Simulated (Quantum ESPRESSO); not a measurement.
# ZrN (Fm-3m) in Quantum ESPRESSO: settings compared, part 2 of 3

Quantum ESPRESSO 7.5. Earlier steps stand in the parts before.

**3. Wannier functions, PBE**

Contents of pw.in:

```
&CONTROL
  calculation = 'scf'
  prefix = 'pwscf'
  outdir = './tmp'
  pseudo_dir = './pseudo'
  tprnfor = .true.
  tstress = .true.
  disk_io = 'low'
/
&SYSTEM
  ibrav = 0
  nat = 2
  ntyp = 2
  ecutwfc = 45
  ecutrho = 360
  nbnd = 15
  occupations = 'smearing'
  smearing = 'fd'
  degauss = 0.00367493
/
&ELECTRONS
  conv_thr = 4d-10
  electron_maxstep = 120
  mixing_beta = 0.5
/
ATOMIC_SPECIES
Zr    91.2240 zr_pbe_v1.uspp.F.UPF
N     14.0070 n_pbe_v1.2.uspp.F.UPF
CELL_PARAMETERS angstrom
   0.0000000000    2.3000000000    2.3000000000
   2.3000000000    0.0000000000    2.3000000000
   2.3000000000    2.3000000000    0.0000000000
ATOMIC_POSITIONS crystal
Zr     0.5000000000    0.5000000000    0.5000000000
N      0.0000000000    0.0000000000    0.0000000000
K_POINTS automatic
8 8 8 0 0 0
```

Contents of nscf.in:

```
&CONTROL
  calculation = 'nscf'
  prefix = 'pwscf'
  outdir = './tmp'
  pseudo_dir = './pseudo'
  disk_io = 'low'
/
&SYSTEM
  ibrav = 0
  nat = 2
  ntyp = 2
  ecutwfc = 45
  ecutrho = 360
  nbnd = 26
  occupations = 'smearing'
  smearing = 'fd'
  degauss = 0.00367493
  nosym = .true.
  noinv = .true.
/
&ELECTRONS
  conv_thr = 1d-09
  electron_maxstep = 120
  mixing_beta = 0.5
  diago_full_acc = .true.
/
ATOMIC_SPECIES
Zr    91.2240 zr_pbe_v1.uspp.F.UPF
N     14.0070 n_pbe_v1.2.uspp.F.UPF
CELL_PARAMETERS angstrom
   0.0000000000    2.3000000000    2.3000000000
   2.3000000000    0.0000000000    2.3000000000
   2.3000000000    2.3000000000    0.0000000000
ATOMIC_POSITIONS crystal
Zr     0.5000000000    0.5000000000    0.5000000000
N      0.0000000000    0.0000000000    0.0000000000
K_POINTS crystal
216
  0.00000000   0.00000000   0.00000000 4.62962963e-03
  0.00000000   0.00000000   0.16666667 4.62962963e-03
  0.00000000   0.00000000   0.33333333 4.62962963e-03
  0.00000000   0.00000000   0.50000000 4.62962963e-03
  0.00000000   0.00000000   0.66666667 4.62962963e-03
  0.00000000   0.00000000   0.83333333 4.62962963e-03
[... 208 lines left out ...]
  0.83333333   0.83333333   0.66666667 4.62962963e-03
  0.83333333   0.83333333   0.83333333 4.62962963e-03
```

Contents of pw2wan.in:

```
&INPUTPP
  prefix = 'pwscf'
  outdir = './tmp'
  seedname = 'w'
  write_mmn = .true.
  write_amn = .true.
/
```

Contents of bands.in:

```
&CONTROL
  calculation = 'bands'
  prefix = 'pwscf'
  outdir = './tmp'
  pseudo_dir = './pseudo'
  disk_io = 'low'
/
&SYSTEM
  ibrav = 0
  nat = 2
  ntyp = 2
  ecutwfc = 45
  ecutrho = 360
  nbnd = 26
  occupations = 'smearing'
  smearing = 'fd'
  degauss = 0.00367493
/
&ELECTRONS
  conv_thr = 1d-08
  electron_maxstep = 120
  mixing_beta = 0.5
  diago_full_acc = .true.
/
ATOMIC_SPECIES
Zr    91.2240 zr_pbe_v1.uspp.F.UPF
N     14.0070 n_pbe_v1.2.uspp.F.UPF
CELL_PARAMETERS angstrom
   0.0000000000    2.3000000000    2.3000000000
   2.3000000000    0.0000000000    2.3000000000
   2.3000000000    2.3000000000    0.0000000000
ATOMIC_POSITIONS crystal
Zr     0.5000000000    0.5000000000    0.5000000000
N      0.0000000000    0.0000000000    0.0000000000
K_POINTS crystal
77
  0.00000000   0.00000000   0.00000000 1
  0.04166700   0.00000000   0.04166700 1
  0.08333300   0.00000000   0.08333300 1
  0.12500000   0.00000000   0.12500000 1
  0.16666700   0.00000000   0.16666700 1
  0.20833300   0.00000000   0.20833300 1
[... 69 lines left out ...]
  0.53125000   0.06250000   0.53125000 1
  0.50000000   0.00000000   0.50000000 1
```

Contents of w.win:

```
num_wann = 13
num_bands = 22
guiding_centres = true
dis_froz_max = 20.64
dis_num_iter = 600
dis_mix_ratio = 0.5
dis_conv_tol = 1.0d-9
num_iter = 400
conv_tol = 1.0d-9
conv_window = 4
num_print_cycles = 40
fermi_energy = 17.6431
bands_plot = true
write_hr = true
mp_grid = 6 6 6
exclude_bands = 1-4
begin projections
Zr: s;p;d
N: s;p
end projections
begin unit_cell_cart
ang
  0.0000000000   2.3000000000   2.3000000000
  2.3000000000   0.0000000000   2.3000000000
  2.3000000000   2.3000000000   0.0000000000
end unit_cell_cart
begin atoms_frac
Zr   0.5000000000   0.5000000000   0.5000000000
N    0.0000000000   0.0000000000   0.0000000000
end atoms_frac
begin kpoint_path
G   0.0000000000   0.0000000000   0.0000000000  X   0.5000000000   0.0000000000   0.5000000000
X   0.5000000000   0.0000000000   0.5000000000  W   0.5000000000   0.2500000000   0.7500000000
W   0.5000000000   0.2500000000   0.7500000000  K   0.3750000000   0.3750000000   0.7500000000
K   0.3750000000   0.3750000000   0.7500000000  G   0.0000000000   0.0000000000   0.0000000000
G   0.0000000000   0.0000000000   0.0000000000  L   0.5000000000   0.5000000000   0.5000000000
L   0.5000000000   0.5000000000   0.5000000000  U   0.6250000000   0.2500000000   0.6250000000
U   0.6250000000   0.2500000000   0.6250000000  W   0.5000000000   0.2500000000   0.7500000000
W   0.5000000000   0.2500000000   0.7500000000  L   0.5000000000   0.5000000000   0.5000000000
L   0.5000000000   0.5000000000   0.5000000000  K   0.3750000000   0.3750000000   0.7500000000
U   0.6250000000   0.2500000000   0.6250000000  X   0.5000000000   0.0000000000   0.5000000000
end kpoint_path
bands_num_points = 12
begin kpoints
  0.00000000   0.00000000   0.00000000
  0.00000000   0.00000000   0.16666667
  0.00000000   0.00000000   0.33333333
  0.00000000   0.00000000   0.50000000
  0.00000000   0.00000000   0.66666667
  0.00000000   0.00000000   0.83333333
[... 208 lines left out ...]
  0.83333333   0.83333333   0.66666667
  0.83333333   0.83333333   0.83333333
end kpoints
```

Potentials or basis: GBRV 1.5 PBE.

The run is started by

```console
$ OMP_NUM_THREADS=1 pw.x -in pw.in > pw.out
$ OMP_NUM_THREADS=1 pw.x -in nscf.in > nscf.out
$ wannier90.x -pp w
$ OMP_NUM_THREADS=1 pw2wannier90.x -in pw2wan.in > pw2wan.out
$ wannier90.x w
$ OMP_NUM_THREADS=1 pw.x -in bands.in > bands.out
```

pw.out:

```text
This program is part of the open-source Quantum ESPRESSO suite
     for quantum simulation of materials; please cite
[... 9 lines left out ...]
     --------------------
     sticks:   dense  smooth     PW     G-vecs:    dense   smooth      PW
     Sum         931     475    151                18907     6735    1243

     Using Slab Decomposition

     bravais-lattice index     =            0
     lattice parameter (alat)  =       6.1467  a.u.
     unit-cell volume          =     164.2140 (a.u.)^3
     number of atoms/cell      =            2
     number of atomic types    =            2
     number of electrons       =        17.00
     number of Kohn-Sham states=           15
     kinetic-energy cutoff     =      45.0000  Ry
     charge density cutoff     =     360.0000  Ry
     scf convergence threshold =      4.0E-10
     mixing beta               =       0.5000
     number of iterations used =            8  plain     mixing
     Exchange-correlation= SLA  PW   PBE  PBE
                           (   1   4   3   4   0   0   0)

     celldm(1)=   6.146696  celldm(2)=   0.000000  celldm(3)=   0.000000
     celldm(4)=   0.000000  celldm(5)=   0.000000  celldm(6)=   0.000000

     crystal axes: (cart. coord. in units of alat)
               a(1) = (   0.000000   0.707107   0.707107 )
               a(2) = (   0.707107   0.000000   0.707107 )
               a(3) = (   0.707107   0.707107   0.000000 )

     reciprocal axes: (cart. coord. in units 2 pi/alat)
               b(1) = ( -0.707107  0.707107  0.707107 )
               b(2) = (  0.707107 -0.707107  0.707107 )
               b(3) = (  0.707107  0.707107 -0.707107 )

     PseudoPot. # 1 for Zr read from file:
     zr_pbe_v1.uspp.F.UPF
     Pseudo is Ultrasoft + core correction, Zval = 12.0
     Generated by new atomic code, or converted to UPF format
     Using radial grid of  887 points,  6 beta functions with:
                l(1) =   0
                l(2) =   0
                l(3) =   1
                l(4) =   1
                l(5) =   2
                l(6) =   2
     Q(r) pseudized with  6 coefficients,  rinner =    1.200   1.200   1.200
                                                       1.200   1.200

     PseudoPot. # 2 for N  read from file:
     n_pbe_v1.2.uspp.F.UPF
     Pseudo is Ultrasoft + core correction, Zval =  5.0
     Generated by new atomic code, or converted to UPF format
     Using radial grid of  729 points,  4 beta functions with:
                l(1) =   0
                l(2) =   0
                l(3) =   1
                l(4) =   1
     Q(r) pseudized with  8 coefficients,  rinner =    0.900   0.900   0.900

     atomic species   valence    mass     pseudopotential
     Zr               12.00    91.22400     Zr( 1.00)
     N                 5.00    14.00700     N ( 1.00)

     48 Sym. Ops., with inversion, found

   Cartesian axes

     site n.     atom                  positions (alat units)
         1        Zr     tau(   1) = (   0.7071068   0.7071068   0.7071068  )
         2        N      tau(   2) = (   0.0000000   0.0000000   0.0000000  )

     number of k points=    29  Fermi-Dirac smearing, width (Ry)=  0.0037
                       cart. coord. in units 2pi/alat
        k(    1) = (   0.0000000   0.0000000   0.0000000), wk =   0.0039062
        k(    2) = (   0.0883883   0.0883883  -0.0883883), wk =   0.0312500
        k(    3) = (   0.1767767   0.1767767  -0.1767767), wk =   0.0312500
        k(    4) = (   0.2651650   0.2651650  -0.2651650), wk =   0.0312500
        k(    5) = (  -0.3535534  -0.3535534   0.3535534), wk =   0.0156250
        k(    6) = (   0.1767767   0.0000000   0.0000000), wk =   0.0234375
[... 21 lines left out ...]
        k(   28) = (  -0.7071068   0.1767767  -0.0000000), wk =   0.0468750
        k(   29) = (  -0.7071068   0.3535534   0.0000000), wk =   0.0234375

     Dense  grid:    18907 G-vectors     FFT dimensions: (  40,  40,  40)

     Smooth grid:     6735 G-vectors     FFT dimensions: (  27,  27,  27)

     Initial potential from superposition of free atoms

     starting charge      16.9978, renormalised to      17.0000

     negative rho (up, down):  5.876E-02 0.000E+00
     Starting wfcs are   17 randomized atomic wfcs

     Self-consistent Calculation

     iteration #  1     ecut=    45.00 Ry     beta= 0.50
     Davidson diagonalization with overlap
     ethr =  1.00E-02,  avg # of iterations =  3.3

     negative rho (up, down):  5.976E-02 0.000E+00
[... 76 lines left out ...]
     iteration # 10     ecut=    45.00 Ry     beta= 0.50
     Davidson diagonalization with overlap
     ethr =  2.03E-11,  avg # of iterations =  1.7

     negative rho (up, down):  6.137E-02 0.000E+00

     End of self-consistent calculation

          k = 0.0000 0.0000 0.0000 (   869 PWs)   bands (ev):

   -31.9932  -9.6245  -9.6245  -9.6245   1.4271  15.0056  15.0056  15.0056
    17.2449  17.2449  17.2449  19.1978  19.1978  20.4454  26.8009

          k = 0.0884 0.0884-0.0884 (   857 PWs)   bands (ev):
[... 16 lines left out ...]
   -31.8582 -10.7398  -9.7157  -9.7157   3.5903  10.0337  12.0044  12.0044
    20.6194  20.6784  20.6784  22.3467  25.2521  25.2521  30.3263

          k = 0.1768 0.0000 0.0000 (   861 PWs)   bands (ev):

   -31.9672  -9.7941  -9.6756  -9.6756   1.7927  13.1510  14.5703  14.5703
    16.6030  18.3685  18.3685  19.4154  20.2247  22.3198  28.1145

          k = 0.2652 0.0884-0.0884 (   848 PWs)   bands (ev):
[... 21 lines left out ...]
   -31.8973 -10.3439  -9.8127  -9.6675   2.7805  11.3605  12.5042  13.1629
    18.4692  18.7393  20.3358  21.4096  23.9593  24.1146  30.1646

          k = 0.0000-0.1768 0.1768 (   847 PWs)   bands (ev):

   -31.9449 -10.0052  -9.7317  -9.6347   2.1367  12.6610  13.3003  13.9963
    17.8359  17.8757  19.0118  20.0520  22.1380  22.6396  29.1034

          k = 0.3536 0.0000 0.0000 (   833 PWs)   bands (ev):

   -31.9044 -10.1412  -9.7979  -9.7979   2.3019  11.7096  14.2703  14.2703
    15.4241  19.9886  20.3507  20.3507  21.1422  25.4776  31.1472

          k = 0.4419 0.0884-0.0884 (   837 PWs)   bands (ev):
[... 11 lines left out ...]
   -31.8338 -10.4876 -10.0979  -9.7909   2.9726  11.1501  12.5010  12.7195
    18.8381  20.1766  20.4886  22.7201  24.8021  27.0005  29.1218

          k = 0.0000-0.3536 0.3536 (   837 PWs)   bands (ev):

   -31.8590 -10.4228 -10.0262  -9.7178   3.0094  10.9892  12.2972  12.9781
    19.2723  19.4167  20.3937  21.6505  25.2320  25.4984  29.8341

          k = 0.5303-0.0000 0.0000 (   838 PWs)   bands (ev):

   -31.8413 -10.4176  -9.9188  -9.9188   2.1835  12.2742  14.3692  14.3692
    14.5251  20.6501  21.7621  21.7621  22.1777  26.3498  29.5839

          k =-0.0884-0.6187 0.6187 (   831 PWs)   bands (ev):

   -31.8215 -10.4643 -10.0260  -9.9323   2.1934  12.7326  13.3311  14.0140
    15.4921  21.5991  21.7197  21.8515  22.7153  26.6440  28.1735

          k = 0.0000-0.5303 0.5303 (   834 PWs)   bands (ev):

   -31.8184 -10.3641 -10.2358  -9.8800   2.5149  12.1729  12.9066  13.2138
    16.9420  21.0019  21.2592  22.7224  23.3024  27.9845  28.1562

          k =-0.7071 0.0000 0.0000 (   846 PWs)   bands (ev):

   -31.8151 -10.5147  -9.9684  -9.9684   1.9753  13.0734  14.2030  14.4912
    14.4912  20.9589  22.1010  22.1010  22.5019  26.6176  27.3331

          k = 0.3536 0.1768 0.0000 (   840 PWs)   bands (ev):

   -31.8910 -10.2803  -9.8655  -9.7258   2.6117  11.4784  13.0292  13.4882
    16.9445  20.0172  20.4588  20.9289  22.7209  25.3670  30.7775

          k =-0.2652-0.4419 0.6187 (   837 PWs)   bands (ev):
[... 16 lines left out ...]
   -31.8211 -10.3939 -10.1479  -9.9242   2.6004  12.0454  12.8159  13.0159
    17.5280  20.0243  21.8148  22.4629  23.6133  27.7329  28.7956

          k = 0.0000-0.3536 0.5303 (   832 PWs)   bands (ev):

   -31.8275 -10.3824 -10.1833  -9.8595   2.7941  11.5506  12.6504  12.8887
    18.8221  19.1462  21.3998  22.2559  24.3766  28.0045  29.1449

          k =-0.7071 0.1768-0.0000 (   834 PWs)   bands (ev):

   -31.8148 -10.4376 -10.0514  -9.9984   2.2515  12.9798  13.2563  13.2668
    16.2171  21.0157  21.8276  22.1063  22.9745  27.4534  27.8070

          k =-0.7071 0.3536 0.0000 (   848 PWs)   bands (ev):

   -31.8145 -10.2475 -10.2475 -10.0280   2.5540  12.2524  12.9117  12.9117
    18.6528  18.6528  22.1116  22.1817  23.4739  28.9587  29.4310

     the Fermi energy is    17.6431 ev

!    total energy              =    -119.55056155 Ry
     estimated scf accuracy    <          3.8E-10 Ry
     smearing contrib. (-TS)   =      -0.00071614 Ry
     internal energy E=F+TS    =    -119.54984541 Ry

     The total energy is F=E-TS. E is the sum of the following terms:
     one-electron contribution =      -5.33944741 Ry
     hartree contribution      =      13.28111166 Ry
     xc contribution           =     -23.31151363 Ry
     ewald contribution        =    -104.17999603 Ry

     convergence has been achieved in  10 iterations

     negative rho (up, down):  6.137E-02 0.000E+00

     Forces acting on atoms (cartesian axes, Ry/au):

     atom    1 type  1   force =     0.00000000    0.00000000   -0.00000000
     atom    2 type  2   force =    -0.00000000   -0.00000000    0.00000000

     Total force =     0.000000     Total SCF correction =     0.000000

     Computing stress (Cartesian axis) and pressure

     negative rho (up, down):  6.137E-02 0.000E+00
          total   stress  (Ry/bohr**3)                   (kbar)     P=       -7.14
  -0.00004853   0.00000000   0.00000000           -7.14        0.00        0.00
   0.00000000  -0.00004853   0.00000000            0.00       -7.14        0.00
   0.00000000   0.00000000  -0.00004853            0.00        0.00       -7.14

=------------------------------------------------------------------------------=
   JOB DONE.
=------------------------------------------------------------------------------=
```

Wall time 3 min (1 thread of Arm Neoverse V1, shared host); peak memory 0.1 GiB.

Results:

- Free energy: -1626.5683 eV
- Pressure: -0.7 GPa
- Band gap on the k mesh: none (metal or under the smearing width)
- Total Wannier spread: 16.06 Å² over 13 functions
- RMS miss of the Wannier bands: 0.301 eV

Levels at the corners of the path, in eV from the Fermi level:
```csv
point,band 6,band 7,band 8,band 9,band 10,band 11
Γ,-2.64,-2.64,-2.64,-0.40,-0.40,-0.40
X,-4.57,-3.44,-3.15,-3.15,3.32,4.46
W,-5.39,-4.73,-4.73,1.01,1.01,4.47
K,-5.47,-4.74,-4.43,-0.70,3.36,3.62
Γ,-2.64,-2.64,-2.64,-0.40,-0.40,-0.40
L,-7.61,-5.64,-5.64,2.98,3.04,3.04
U,-5.47,-4.74,-4.43,-0.70,3.36,3.62
W,-5.39,-4.73,-4.73,1.01,1.01,4.47
L,-7.61,-5.64,-5.64,2.98,3.04,3.04
K,-5.47,-4.74,-4.43,-0.70,3.36,3.62
U,-5.47,-4.74,-4.43,-0.70,3.36,3.62
X,-4.57,-3.44,-3.15,-3.15,3.32,4.46
```

Wannier functions:
```
function  nearest atom  distance (Å)  spread (Å²)  on-site energy from the reference level (eV)
       1          1 Zr          0.75         1.45                                          6.22
       2          1 Zr          0.81         3.02                                          7.16
       3          1 Zr          0.79         1.47                                          6.94
       4          1 Zr          0.80         1.48                                          7.05
       5          1 Zr          0.06         1.05                                          3.17
       6          1 Zr          0.79         1.49                                          7.10
       7          1 Zr          0.77         1.49                                          6.99
       8          1 Zr          0.05         1.05                                          3.13
       9          1 Zr          0.80         1.49                                          7.18
      10           2 N          0.33         0.52                                         -3.06
      11           2 N          0.33         0.51                                         -3.10
      12           2 N          0.33         0.51                                         -3.10
      13           2 N          0.33         0.51                                         -3.09
```

Parts of the spread (Å²): invariant 11.52, diagonal 1.545, off-diagonal 2.99, total 16.06. Against the direct bands the interpolation misses by 301 meV (root mean square) and 2214 meV at most, for states up to 1 eV over the reference level.

Caveat: the Wannier minimisation didn't converge.

(Continued in part 3 of 3.)
